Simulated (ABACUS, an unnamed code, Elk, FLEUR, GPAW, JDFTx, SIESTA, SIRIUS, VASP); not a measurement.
## CdS: 10 runs at one level of theory

```xyz
2
Lattice="0.0000 2.9165 2.9165 2.9165 0.0000 2.9165 2.9165 2.9165 0.0000" Properties=species:S:1:pos:R:3 pbc="T T T"
Cd    0.0000    0.0000    0.0000
S     4.3748    4.3748    4.3748
```

Alike in all runs: task equation of state; functional PBEsol; k mesh 8 × 8 × 8; occupations fermi-dirac, width 0.05 eV; no spin polarisation; no spin-orbit coupling.

| program and potentials | plane-wave cutoff (eV) | notes | equilibrium volume (Å³/atom) | bulk modulus (GPa) |
| --- | --- | --- | --- | --- |
| JDFTx, PseudoDojo-SR-PBEsol-0.4.1-standard with smoothed tails | 1388 | - | 24.72 | 61.4 |
| SIRIUS, PseudoDojo 0.4.1 PBEsol standard (scalar relativistic) | 1388 | - | 24.72 | 61.4 |
| SIRIUS, all-electron FP-LAPW, apw+lo standard | - | - | 24.69 | 61.4 |
| Elk, all-electron APW+lo, large basis | - | - | 24.72 | 61.4 |
| ABACUS, PseudoDojo NC SR 0.4.1 PBEsol standard, plane waves | 1401 | - | 24.73 | 61.4 |
| FLEUR, all-electron, FLAPW | - | - | 24.71 | 61.4 |
| unnamed code, all-electron LAPW, scalar-relativistic | - | - | 24.71 | 61.4 |
| VASP, PBE PAW files Cd, S, 520 eV | 520 | potentials made for PBE | 24.87 | 61.2 |
| SIESTA, files PseudoDojo sr-pbesol-0.4.1-standard, DZP (energy shift 0.003 Ry; two zetas on semicore shells) | - | atomic basis | 24.82 | 64.2 |
| GPAW, PAW data sets generated for this functional | 600 | - | 24.63 | 62.1 |

The equilibrium volume spans 24.63 (GPAW, PAW data sets generated for this functional) to 24.87 Å³/atom (VASP, PBE PAW files Cd, S, 520 eV), with all-electron results at 24.69 to 24.72. The bulk modulus spans 61.2 (VASP, PBE PAW files Cd, S, 520 eV) to 64.2 GPa (SIESTA, files PseudoDojo sr-pbesol-0.4.1-standard, DZP (energy shift 0.003 Ry; two zetas on semicore shells)), with all-electron results at 61.4. The bulk modulus of SIESTA, files PseudoDojo sr-pbesol-0.4.1-standard, DZP (energy shift 0.003 Ry; two zetas on semicore shells) lies far from the others; the cause wasn't traced. Rows in atomic bases carry the error of their basis and grid, which can be large.

Differences between rows come from potentials, basis sets and numerical settings, since the functional is the same but for its coding. Runs on potential files found faulty are left out.

Wall times with 2 atoms in the input: PBEsol equation of state in the unnamed code, 1.7 min on one thread. The times give a sense of scale. The hosts were shared, and the unnamed code was a development build.
